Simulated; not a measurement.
ScAl:

```
CELL_PARAMETERS angstrom
3.37035 0.00000 0.00000
0.00000 3.37035 0.00000
0.00000 0.00000 3.37035
ATOMIC_POSITIONS crystal
Sc 0.50000 0.50000 0.50000
Al 0.00000 0.00000 0.00000
```

The cell comes from a database or a generator and needn't be the stable form of this composition.

- Program: an electronic-structure code
- Task: relaxation of cell and atoms
- Functional: RPBE
- Potentials or basis: built-in PAW
- Cutoff: 420 eV (not typed: the program's choice for these potentials)
- k mesh: 8 × 8 × 8
- Occupations: fermi-dirac, width 0.05 eV
- Spin: no spin polarisation

At the start: volume 19.14 Å³/atom.

Task: Where does the relaxation end?

Result: It ends after 5 steps and the volume is 19.83 Å³/atom (+3.6 %); space group Pm-3m (No. 221, to 0.05 Å).

Step by step:
| step | energy change (eV) | largest force (eV/Å) | volume (Å³) |
| --- | --- | --- | --- |
| 1 | 0.0000 | 0.0000 | 38.28 |
| 2 | -0.0056 | 0.0000 | 40.60 |
| 3 | -0.0108 | 0.0000 | 39.70 |
| 4 | -0.0109 | 0.0000 | 39.65 |
| 5 | -0.0114 | 0.0000 | 39.65 |

Final structure:
```
Sc Al
1.0
     3.41000    0.00000    0.00000
     0.00000    3.41000    0.00000
     0.00000    0.00000    3.41000
Sc Al
1 1
Direct
  0.50000 0.50000 0.50000
  0.00000 0.00000 0.00000
```

Caveat: the plane-wave basis is chosen anew once the cell has moved, so the energies of steps on either side of that aren't comparable; the PAW data sets come from PBE, with cores solved anew for the run's functional, which leaves a small shift of forces and pressure.

Timing: the RPBE cell relaxation behind this (2 atoms in its input) needed 3.8 s (wall time) on 2 threads of Arm Neoverse V1, with a peak memory of 0.3 GiB. Launch command: `dft run input.yaml --threads 2 --pin off --max-ram 5632MiB --backend cpu --events-out ev --progress --plain --runs-dir out`. The host was shared with other jobs. The program was a development build.
